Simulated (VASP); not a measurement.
Input of a VASP 6.6.1 run:

The input INCAR:

```
SYSTEM = MgF2
PREC     = Accurate       ! precision mode
ENCUT    = 520            ! plane-wave cutoff, eV
EDIFF    = 1E-6           ! SCF threshold, eV
ISMEAR   = 0              ! smearing method
SIGMA    = 0.01           ! smearing width, eV
LREAL    = .False.        ! projectors in reciprocal space
LASPH    = .True.         ! aspherical terms in the spheres
NELM     = 100            ! most SCF steps
ALGO     = Fast           ! electronic algorithm
ISIF     = 2              ! what is computed and relaxed
LWAVE    = .False.        ! write WAVECAR
LCHARG   = .False.        ! write CHGCAR
GGA      = PE             ! functional
NBANDS   = 25             ! bands
```

The input KPOINTS:

```
Automatic mesh
0
Gamma
  2 2 3
  0 0 0
```

The input POSCAR:

```
MgF2
1.0
    4.6250000000      0.0000000000      0.0000000000
    0.0000000000      4.6250000000      0.0000000000
    0.0000000000      0.0000000000      3.0520000000
Mg F
2 4
Direct
    0.0106004324      0.0042348108      0.0087545872
    0.4974134054      0.5017174054      0.4882929227
    0.3040754595      0.2994985946      0.0020360419
    0.1984257297      0.8009288649      0.5134020315
    0.6883357838      0.7027643243     -0.0086028834
    0.8044914595      0.1965993514      0.4961038663
```

Potentials or basis: VASP PAW PBE potentials, release 64 (Mg, F).

Launch:

```sh
$ cat potpaw_PBE.64/Mg/POTCAR potpaw_PBE.64/F/POTCAR > POTCAR
$ mpirun -np 1 vasp_std > vasp.out
```

Task: Predict the pressure.

Result: 4.0 GPa.

Task: Estimate the largest force.

Result: 0.695 eV/Å.

Task: Estimate the band gap on the k mesh.

Result: 7.05 eV, direct.

Forces in eV/Å, atoms in the order of the input:
```
Mg  -0.598 -0.331 -0.124
Mg   0.309 -0.079  0.253
F    0.141  0.193 -0.151
F   -0.138  0.041 -0.170
F    0.274  0.053  0.051
F    0.012  0.123  0.141
```

Caveat: the k mesh is coarse (spacing up to 0.69 Å⁻¹), so the values aren't converged.

The PBE single point behind this (6 atoms in its input) took 21 s of wall time on one MPI rank of Intel Xeon Platinum 8488C (Sapphire Rapids). The host was shared, so the time is rough.
